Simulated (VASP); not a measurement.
Input of a VASP 6.6.1 run:

Contents of INCAR:

```
  PREC = Accurate
  ENCUT = 600
  EDIFF = 1E-6
  ISMEAR = -1
  SIGMA = 0.05
  LREAL = False
  LASPH = True
  NELM = 60
  ALGO = Fast
  ISIF = 3
  LWAVE = False
  LCHARG = False
  GGA = RP
  IBRION = 2
  NSW = 60
  EDIFFG = -0.01
```

File KPOINTS:

```
Automatic mesh
0
Gamma
  8 8 4
```

Contents of POSCAR:

```
GaAs
1.0
    3.9935904432      0.0000000000      0.0000000000
   -1.9967952216      3.4585507761      0.0000000000
    0.0000000000      0.0000000000      6.5861091900
As Ga
2 2
Direct
    0.6666666667      0.3333333333      0.8740159000
    0.3333333333      0.6666666667      0.3740159000
    0.6666666667      0.3333333333      0.4999841000
    0.3333333333      0.6666666667      0.9999841000
```

Potentials or basis: VASP PAW PBE potentials, release 64 (As, Ga_d).

Run with:

```console
$ cat potpaw_PBE.64/As/POTCAR potpaw_PBE.64/Ga_d/POTCAR > POTCAR
$ mpirun -np 1 vasp_std > vasp.out
```

**Question.** Predict the space group after relaxing (to 0.05 Å).

**Answer.** P6_3mc (No. 186).

**Question.** Predict the relaxed cell.

**Answer.** a = 4.094 Å, b = 4.094 Å, c = 6.747 Å, α = 90.00°, β = 90.00°, γ = 120.00°.

**Question.** Estimate the band gap on the k mesh.

**Answer.** 0.07 eV, direct.

Final structure:
```xyz
4
Lattice="4.0943 0.0000 0.0000 -2.0471 3.5457 0.0000 0.0000 0.0000 6.7471" Properties=species:S:1:pos:R:3 pbc="T T T"
As    2.0471    1.1819    5.8973
As    0.0000    2.3638    2.5238
Ga    2.0471    1.1819    3.3732
Ga    0.0000    2.3638    6.7467
```

Run time: the RPBE cell relaxation behind this (4 atoms in its input) took 3.9 min of wall time on one MPI rank of Intel Xeon Platinum 8559C (Emerald Rapids). The host was shared with other jobs.
